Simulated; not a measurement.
# GeS2: from bands to localised orbitals, part 4 of 4

Where do the localised orbitals of GeS2 sit, how far are they spread, and how do the settings change that? The runs, in order: PBE, anion s p, 4×4×4; PBE, anion s p, 6×6×6; PBE, anion p, 4×4×4; PBE, all s p, disentangled, 4×4×4; r2SCAN, anion s p, 4×4×4; r2SCAN, all s p, disentangled, 4×4×4; r2SCAN, anion p, 4×4×4 (level, trial orbitals, Wannier mesh).

Plane waves, PAW.

**7. r2SCAN, all s p, disentangled, 4×4×4**

The input, input.yaml:

```yaml
crystal:
  lattice:
    - [-2.8414784784, 2.8414784784, 4.5035840219]
    - [2.8414784784, -2.8414784784, 4.5035840219]
    - [2.8414784784, 2.8414784784, -4.5035840219]
  atoms:
    - { symbol: Ge, position: [0.0, 0.0, 0.0] }
    - { symbol: Ge, position: [0.75, 0.25, 0.5] }
    - { symbol: S, position: [0.375, 0.3529674954, 0.4779674954] }
    - { symbol: S, position: [0.6470325046, 0.125, 0.0220325046] }
    - { symbol: S, position: [0.875, 0.8970325046, 0.5220325046] }
    - { symbol: S, position: [0.1029674954, 0.625, 0.9779674954] }
kpoints:
  mp_grid: { grid: [6, 6, 6] }
  band_path:
    path:
      - [[0.0, 0.0, 0.0], [9.52647861214e-18, -9.52647861214e-18, 0.5], [0.25, 0.25, 0.25], [-2.69082023326e-17, 0.5, 2.69082023326e-17], [0.0, 0.0, 0.0], [0.5, 0.5, -0.5], [0.3495204225724, 0.6504795774276, -0.3495204225724]]
      - [[-0.3495204225724, 0.3495204225724, 0.3495204225724], [0.0, 0.0, 0.0]]
      - [[9.52647861214e-18, -9.52647861214e-18, 0.5], [-0.1990408451449, 0.1990408451449, 0.5]]
      - [[0.5, 0.5, -0.1990408451449], [0.5, 0.5, -0.5]]
    npoints: 10
hamiltonian:
  xc: r2scan
scf:
  occupations: { method: fixed }
  n_extra_bands: 24
output:
  forces: false
  stress: false
  eigenvalues: true
  wannier:
    kmesh: [4, 4, 4]
    projections:
      - { species: S, l: s, shell: 3 }
      - { species: S, l: p, shell: 3 }
      - { species: Ge, l: s, shell: 4 }
      - { species: Ge, l: p, shell: 4 }
    minimise: true
    write_hr: true
    conv_tol: 1.0e-08
    max_iter: 3000
    disentanglement: { window: [-22.36, 22.63], frozen_window: [-4.36, 8.13] }
```

Launch:

```console
$ dft run input.yaml --threads 2 --pin off --max-ram 20275MiB --backend cpu --events-out ev --progress --plain --runs-dir out
```

Standard output:

```text
scf.n_extra_bands = 24 over 26 filled bands (N_el = 52.0): the run solves 50 bands
Engine: dft, x86_64-unknown-linux-gnu
Pseudopotentials: kind: paw
Pseudopotential: Ge, paw, valence charge 14, recommended cutoff 500 eV (meta_gga), Ge.paw
Pseudopotential: S, paw, valence charge 6, recommended cutoff 500 eV (meta_gga), S.paw
Functional definition: r2SCAN
  parameter k0 = 0.174
  parameter k1 = 0.065
  parameter a1 = 4.9479
  exchange = r2scan_x(k0 = k0, k1 = k1, a1 = a1)
  correlation = r2scan_c
Crystal: 6 atoms, lattice volume = 145.448 Å³
Basis set: ecut = 500 eV, 3705 PW (Γ), exchange–correlation on 180×180×180 points (64 copies of the dense FFT grid, shifted against one another)
Bands: 50, of which v1, the nominal top of the filled ones, is band 26 counted from 1 (25 counted from 0)
Symmetry: 8 space group operations
Space group: I-42d (ITA 122), of the structure as read, at distance tolerance 5.3e-5 Å
k-points: 30 of 216 (time reversal used)
Non-local potential: Ge, projectors of the file, l = 0: 2, l = 1: 2, l = 2: 3, l = 3: 1
Non-local potential: S, projectors of the file, l = 0: 2, l = 1: 2, l = 2: 2
PAW form: soft (Blöchl's): semilocal exchange-correlation on the pseudo side does not see the compensation charge
PAW frozen core: Ge, regenerated for the run's functional (the file was generated under x = pbe(κ = 0.804, μ = 0.2195149727645171), c = pbe(β = 0.06672455060314922))
PAW frozen core: S, regenerated for the run's functional (the file was generated under x = pbe(κ = 0.804, μ = 0.2195149727645171), c = pbe(β = 0.06672455060314922))
PAW one-centre angular grid: Ge, 590 points (default); XC on 160 Gauss nodes
PAW one-centre angular grid: S, 302 points (default); XC on 160 Gauss nodes
Initial density: superposition of atomic densities (neutral atoms: chi_scale 0, normalization atom), corrected by the library's trained network
Initial wavefunctions: pseudopotential atomic-orbital guess
Functional: x = r2scan, c = r2scan; τ floored in thin density (d = 2e-4 eV/Å³)
SCF iter   1: F=—  HF=-12231.422274 eV  |F-HF|=—  |Δ(HF+E_count)|=         —  Δρ=5.57e-3  dr2=2.61e-2  dr2_τ=4.97e-2  ethr=1.77e-3  ⟨swp⟩=5.0  Hψ=5256  notcnv=0  defer=656
preconditioner: auto → Resta (q_TF=auto, 2.298 Å⁻¹)  ε∞=2.3  [insulator: Δε(μ)=2.966 eV  Ē_g=15.188 eV  n_scr=26 (ndim 8)  ℏωp=17.4 eV  f_vac=0.056  ε∞_Penn≈2.3]
SCF iter   2: F=—  HF=-12231.447320 eV  |F-HF|=—  |Δ(HF+E_count)|=   2.50e-2  Δρ=2.59e-3  dr2=7.59e-3  dr2_τ=1.88e-4  ethr=5.03e-5  ⟨swp⟩=2.5  Hψ=2595  notcnv=0  defer=660
SCF iter   3: F=—  HF=-12231.445617 eV  |F-HF|=—  |Δ(HF+E_count)|=   1.70e-3  Δρ=1.15e-3  dr2=1.09e-3  dr2_τ=1.20e-5  ethr=1.46e-5  ⟨swp⟩=3.0  Hψ=1752  notcnv=0  defer=660
SCF iter   4: F=—  HF=-12231.445553 eV  |F-HF|=—  |Δ(HF+E_count)|=   6.34e-5  Δρ=1.11e-4  dr2=1.16e-5  dr2_τ=9.28e-7  ethr=2.09e-6  ⟨swp⟩=3.0  Hψ=1827  notcnv=0  defer=660
SCF iter   5: F=—  HF=-12231.445604 eV  |F-HF|=—  |Δ(HF+E_count)|=   5.03e-5  Δρ=3.02e-5  dr2=1.18e-6  dr2_τ=4.01e-8  ethr=2.22e-8  ⟨swp⟩=2.2  Hψ=1277  notcnv=0  defer=525
SCF iter   6: F=-12231.445605 eV  HF=-12231.445605 eV  |F-HF|=1.10e-8  |Δ(HF+E_count)|=   1.01e-6  Δρ=5.58e-6  dr2=3.94e-8  dr2_τ=3.90e-9  ethr=1.92e-10  ⟨swp⟩=11.9  Hψ=9549  notcnv=0
SCF 1 converged in 6 iterations: F = -12231.445605 eV  dr2 = 3.94e-8
NSCF: frozen V_eff on 94 k-points
NSCF: frozen V_eff on 16 k-points
the Wannier pass solved 16 of the 64 points of its mesh, and has the states at the others by symmetry: states obtained by the crystal's operations at points that were solved too leave a residual of 4.18e-13 eV (read by the count's bands and the next), within 8.33e-6 eV
NSCF: frozen V_eff on 16 k-points
the Wannier pass solved 16 of the 64 points of its mesh, and has the states at the others by symmetry: states obtained by the crystal's operations at points that were solved too leave a residual of 4.70e-13 eV (read by the count's bands and the next), within 8.33e-6 eV
SCF converged after 6 iterations
Free energy (F): -12231.445605 eV
Harris-Foulkes:  -12231.445605 eV  (|F-HF|=1.10e-8)
Internal energy: -12231.445605 eV  (E = F + TS)
E sigma→0 (E₀):  -12231.445605 eV
Fermi energy:    3.643217 eV
--- Per-component energies (eV) ---
  E_band       = -483.616421
  E_kinetic    = 644.073768
  E_local      = -6680.815890  (includes V_loc(G=0)·N_el)
  E_nonlocal   = 959.022679
  E_hartree    = 2878.793253
  E_xc         = -502.031359
  E_vxc        = -510.087526  (∫ρ·V_xc dr)
  E_paw        = -6510.753446  (= ΣΔE_a)
  E_vpaw       = -679.073922  (= ΣTr[D̂ρ^β])
  E_aug_tail   = 0.000035  (compensation charges beyond the density's cutoff)
  E_vtau       = 25.680412  (kinetic-family band-sum trace: ∫τ·v_τ [+ j·A + Jᵃ·Aᵃ] dr)
  E_ewald      = -3017.124045
  E_core_change = -2.610599  (= ΣΔE_core)
  E_smearing   = -0.000000  (= −TS)
  E_closure    = -0.000000  (closes the sum)
  Σ components = -12231.445605   (vs F -12231.445605, Δ=0.00e0)
--- Band table (eV; the first three rows and the last of 30) ---
  k-point 0: bands = ["-21.3911", "-21.3738", "-21.3738", "-21.3696", "-21.3499", "-21.3499", "-21.3163", "-21.3148", "-21.3086", "-21.3047", "-11.0644", "-8.5927", "-8.5927", "-8.1133", "-5.5709", "-1.3499", "-1.0955", "-1.0955", "-0.1469", "0.4888", "2.0433", "2.0988", "2.0988", "3.2999", "3.2999", "3.6432", "6.8271", "7.2992", "7.4333", "9.4223", "9.4223", "10.1211", "11.7193", "11.7193", "11.8204", "12.7784", "13.2558", "13.5832", "14.1891", "14.7292", "14.7292", "15.7462", "16.4978", "16.4978", "17.2386", "17.9324", "17.9324", "18.6347", "18.7109", "18.7433"]
  k-point 1: bands = ["-21.3904", "-21.3765", "-21.3722", "-21.3670", "-21.3514", "-21.3512", "-21.3158", "-21.3137", "-21.3091", "-21.3051", "-10.9282", "-8.8448", "-8.6277", "-8.1932", "-5.2780", "-2.0984", "-0.9475", "-0.3601", "0.0778", "0.3836", "2.1180", "2.1373", "2.2554", "2.8919", "3.2176", "3.3844", "7.1464", "7.3861", "7.8903", "9.2246", "9.5599", "10.1591", "11.1193", "11.2480", "12.3084", "12.8709", "13.2720", "13.3187", "13.9310", "14.4173", "14.8087", "15.1523", "15.8589", "16.6160", "16.9978", "17.2653", "17.5638", "17.7381", "18.2653", "18.9754"]
  k-point 2: bands = ["-21.3883", "-21.3808", "-21.3678", "-21.3633", "-21.3555", "-21.3545", "-21.3143", "-21.3111", "-21.3105", "-21.3063", "-10.5456", "-9.3856", "-8.6679", "-8.4049", "-4.6012", "-2.9392", "-0.5103", "0.0214", "0.2098", "0.7392", "1.5536", "2.1726", "2.7067", "2.8973", "3.1766", "3.2220", "7.0668", "7.2219", "8.3996", "9.1359", "9.4814", "9.9422", "10.2433", "11.6249", "12.0006", "12.7291", "13.0640", "13.3827", "14.0383", "14.2879", "14.8145", "15.0854", "15.3920", "15.9734", "16.5965", "16.9124", "17.2697", "17.7608", "18.4057", "18.8756"]
  k-point 29: bands = ["-21.3803", "-21.3803", "-21.3763", "-21.3763", "-21.3471", "-21.3471", "-21.3144", "-21.3144", "-21.3080", "-21.3080", "-9.9835", "-9.9835", "-8.6843", "-8.6843", "-3.5256", "-3.5256", "-0.2757", "-0.2757", "1.4937", "1.4937", "1.7056", "1.7056", "1.8717", "1.8717", "3.3412", "3.3412", "6.6324", "6.6324", "7.7358", "7.7358", "9.5272", "9.5272", "11.6106", "11.6106", "11.8419", "11.8419", "13.6332", "13.6332", "15.1106", "15.1106", "15.6481", "15.6481", "16.6605", "16.6605", "17.5018", "17.5018", "17.6853", "17.6853", "17.9094", "17.9094"]
Wannier search: line search 1 of at most 3000: gauge-dependent spread (as the search counts it) 12.8613826 Å², largest recent change 3.2e0 Å² and fall left 1.1e-2 Å² against conv_tol 1.0e-8 Å², 0 stops escaped
```

Wall time 45 s (2 threads of AMD EPYC 7R13 (Zen 3), shared host); peak memory 1.1 GiB.

The windows are typed on the program's own energy scale, on which the last band filled by count tops at 3.64 eV.

The head of wannier.spreads.toml:

```toml
omega_i_ang2 = 26.703184764604657
omega_d_ang2 = 0.0033615423655228584
omega_od_ang2 = 4.603695343719181
omega_total_ang2 = 31.310241650689363
least_projectability = 0.777014898955915
b_vectors_match_mmn = true
n_iter = 38
converged = true
rejected_fitted_steps = 1
dis_converged = true
dis_n_iter = 217
dis_n_moved = 0
dis_level_miss = 0.006361113053480839
```

The functions (centres in Å, on-site energies from the top of the filled bands):

| n | x | y | z | spread (Å²) | on-site (eV) | nearest atoms | distance (Å) |
| --- | --- | --- | --- | --- | --- | --- | --- |
| 1 | 1.002 | 1.130 | 1.448 | 1.143 | -3.445 | S3 | 0.52 |
| 2 | -1.130 | 1.839 | 3.700 | 1.143 | -3.445 | S4 | 0.52 |
| 3 | 1.839 | 1.712 | 5.952 | 1.143 | -3.445 | S5 | 0.52 |
| 4 | 4.553 | 1.002 | -1.448 | 1.143 | -3.445 | S6 | 0.52 |
| 5 | 1.002 | 1.712 | 0.804 | 1.143 | -3.445 | S3 | 0.52 |
| 6 | 1.616 | 1.735 | 1.416 | 1.221 | -2.384 | S3 | 0.53 |
| 7 | 1.616 | 1.106 | 0.836 | 1.221 | -2.384 | S3 | 0.53 |
| 8 | -1.712 | 1.839 | 3.056 | 1.143 | -3.445 | S4 | 0.52 |
| 9 | -1.735 | 1.226 | 3.667 | 1.221 | -2.384 | S4 | 0.53 |
| 10 | -1.106 | 1.226 | 3.088 | 1.221 | -2.384 | S4 | 0.53 |
| 11 | 1.839 | 1.130 | 5.307 | 1.143 | -3.445 | S5 | 0.52 |
| 12 | 1.226 | 1.735 | 5.340 | 1.221 | -2.384 | S5 | 0.53 |
| 13 | 1.226 | 1.106 | 5.919 | 1.221 | -2.384 | S5 | 0.53 |
| 14 | 3.971 | 1.002 | -0.804 | 1.143 | -3.445 | S6 | 0.52 |
| 15 | 3.948 | 1.616 | -1.416 | 1.221 | -2.384 | S6 | 0.53 |
| 16 | 4.577 | 1.616 | -0.836 | 1.221 | -2.384 | S6 | 0.53 |
| 17 | -0.411 | 0.434 | 0.434 | 1.549 | 0.967 | Ge1 | 0.74 |
| 18 | 0.434 | 2.431 | 2.686 | 1.549 | 0.967 | Ge2 | 0.74 |
| 19 | 0.434 | 0.411 | -0.434 | 1.549 | 0.967 | Ge1 | 0.74 |
| 20 | -0.434 | -0.411 | -0.434 | 1.549 | 0.967 | Ge1 | 0.74 |
| 21 | 0.411 | -0.434 | 0.434 | 1.549 | 0.967 | Ge1 | 0.74 |
| 22 | -0.411 | 2.407 | 1.817 | 1.549 | 0.967 | Ge2 | 0.74 |
| 23 | -0.434 | 3.252 | 2.686 | 1.549 | 0.967 | Ge2 | 0.74 |
| 24 | 0.411 | 3.276 | 1.817 | 1.549 | 0.967 | Ge2 | 0.74 |

Along the path each interpolated band stays within 0.36, 0.17, 0.16, 0.16, 0.02, 0.02, 0.01, 0.01, 0.01, 0.01, 0.02, 0.01 and so on, 0.98 at most for the rest, eV of the nearest computed level, from the lowest band up; bands outside the frozen window needn't match, and between the mesh's points a coarse mesh lets the others stray too.

**8. r2SCAN, anion p, 4×4×4**

Edit input.yaml of step 7 so:

```diff
@@ -25,3 +25,3 @@
   occupations: { method: fixed }
-  n_extra_bands: 24
+  n_extra_bands: 6
 output:
@@ -32,7 +32,3 @@
     kmesh: [4, 4, 4]
-    projections:
-      - { species: S, l: s, shell: 3 }
-      - { species: S, l: p, shell: 3 }
-      - { species: Ge, l: s, shell: 4 }
-      - { species: Ge, l: p, shell: 4 }
+    projections: [{ species: S, l: p, shell: 3 }]
     minimise: true
@@ -41,2 +37,5 @@
     max_iter: 3000
-    disentanglement: { window: [-22.36, 22.63], frozen_window: [-4.36, 8.13] }
+  write_density: true
+  write_potential: true
+  elf: true
+  volumetric_format: npy
```

Launch:

```console
$ dft run input.yaml --threads 2 --pin off --max-ram 20275MiB --backend cpu --events-out ev --progress --plain --runs-dir out
```

Standard output, cut to the lines that bear on the results:

```text
scf.n_extra_bands = 6 over 26 filled bands (N_el = 52.0): the run solves 32 bands
[...]
[... 4 set-up lines as earlier in the session ...]
[...]
Crystal: 6 atoms, lattice volume = 145.448 Å³
[...]
SCF converged after 7 iterations
Free energy (F): -12231.445605 eV
[...]
E sigma→0 (E₀):  -12231.445605 eV
Fermi energy:    3.643184 eV
[...]
--- Band table (eV; the first three rows and the last of 30) ---
[...]
Wannier search: line search 1 of at most 3000: gauge-dependent spread (as the search counts it) 1.3620329 Å², largest recent change 5.0e-1 Å² and fall left 1.2e-3 Å² against conv_tol 1.0e-8 Å², 0 stops escaped
```

It took 20 s on 2 threads of AMD EPYC 7R13 (Zen 3), shared host; peak memory 1.1 GiB.

wannier.win names the bands that the functions span: 15-26 (counted from 1; 26 are filled).

The head of wannier.spreads.toml:

```toml
omega_i_ang2 = 24.658952319263392
omega_d_ang2 = 0.005850359177542629
omega_od_ang2 = 0.8196323106335139
omega_total_ang2 = 25.484434989074447
least_projectability = 0.4921904785754896
b_vectors_match_mmn = true
n_iter = 25
converged = true
rejected_fitted_steps = 2
```

The functions (centres in Å, on-site energies from the top of the filled bands):

| n | x | y | z | spread (Å²) | on-site (eV) | nearest atoms | distance (Å) |
| --- | --- | --- | --- | --- | --- | --- | --- |
| 1 | 1.021 | 1.196 | 0.954 | 2.251 | -3.786 | S3 | 0.39 |
| 2 | 1.153 | 1.421 | 1.126 | 1.868 | -1.184 | S3 | 0.14 |
| 3 | 1.021 | 1.646 | 1.298 | 2.251 | -3.786 | S3 | 0.39 |
| 4 | -1.421 | 1.689 | 3.378 | 1.868 | -1.184 | S4 | 0.14 |
| 5 | -1.196 | 1.821 | 3.206 | 2.251 | -3.786 | S4 | 0.39 |
| 6 | -1.646 | 1.821 | 3.550 | 2.251 | -3.786 | S4 | 0.39 |
| 7 | 1.689 | 1.421 | 5.629 | 1.868 | -1.184 | S5 | 0.14 |
| 8 | 1.821 | 1.196 | 5.802 | 2.251 | -3.786 | S5 | 0.39 |
| 9 | 1.821 | 1.646 | 5.457 | 2.251 | -3.786 | S5 | 0.39 |
| 10 | 4.487 | 1.021 | -0.954 | 2.251 | -3.786 | S6 | 0.39 |
| 11 | 4.037 | 1.021 | -1.298 | 2.251 | -3.786 | S6 | 0.39 |
| 12 | 4.262 | 1.153 | -1.126 | 1.868 | -1.184 | S6 | 0.14 |

Along the path each interpolated band stays within 0.01, 0.01, 0.00, 0.00, 0.01, 0.00, 0.01, 0.01, 0.01, 0.01, 0.01, 0.01 eV of the nearest computed level, from the lowest band up.

**9. All runs side by side**

| run | functions | total spread (Å²) | invariant part (Å²) | mean spread (Å²) | largest miss of a band (eV) | time |
| --- | --- | --- | --- | --- | --- | --- |
| PBE, anion s p, 4×4×4 | 16 | 22.822 | 19.949 | 1.426 | 0.02 | 12 s |
| PBE, anion s p, 6×6×6 | 16 | 23.602 | 20.884 | 1.475 | 0.00 | 15 s |
| PBE, anion p, 4×4×4 | 12 | 26.048 | 25.173 | 2.171 | 0.02 | 11 s |
| PBE, all s p, disentangled, 4×4×4 | 24 | 30.853 | 26.320 | 1.286 | 0.94 | 30 s |
| r2SCAN, anion s p, 4×4×4 | 16 | 22.326 | 19.493 | 1.395 | 0.01 | 19 s |
| r2SCAN, all s p, disentangled, 4×4×4 | 24 | 31.310 | 26.703 | 1.305 | 0.98 | 45 s |
| r2SCAN, anion p, 4×4×4 | 12 | 25.484 | 24.659 | 2.124 | 0.01 | 20 s |

**10. Results**

The summary covers parts 1 to 4.

| quantity | value |
| --- | --- |
| total spread, PBE, anion s p, 4×4×4 | 22.82 Å² over 16 functions |
| total spread, PBE, anion s p, 6×6×6 | 23.60 Å² over 16 functions |
| total spread, PBE, anion p, 4×4×4 | 26.05 Å² over 12 functions |
| total spread, PBE, all s p, disentangled, 4×4×4 | 30.85 Å² over 24 functions |
| total spread, r2SCAN, anion s p, 4×4×4 | 22.33 Å² over 16 functions |
| total spread, r2SCAN, all s p, disentangled, 4×4×4 | 31.31 Å² over 24 functions |
| total spread, r2SCAN, anion p, 4×4×4 | 25.48 Å² over 12 functions |
| centres of the first set | 0.42 to 0.91 Å from the nearest atom |

What this shows: With PBE, anion s p, 4×4×4 the 16 functions move off the atoms, with a mean spread of 1.43 Å²; 87 % of the total is gauge invariant. The total spread goes from 22.82 Å² on 4×4×4 to 23.60 Å² on 6×6×6: finite differences in k understate it on coarse meshes, while the largest miss of a band goes from 0.02 to 0.00 eV. On one set and mesh the functional gives 22.82 (PBE), 22.33 (r2SCAN) Å². The disentangled models miss some band by up to 1.0 eV, which may lie outside their frozen windows.
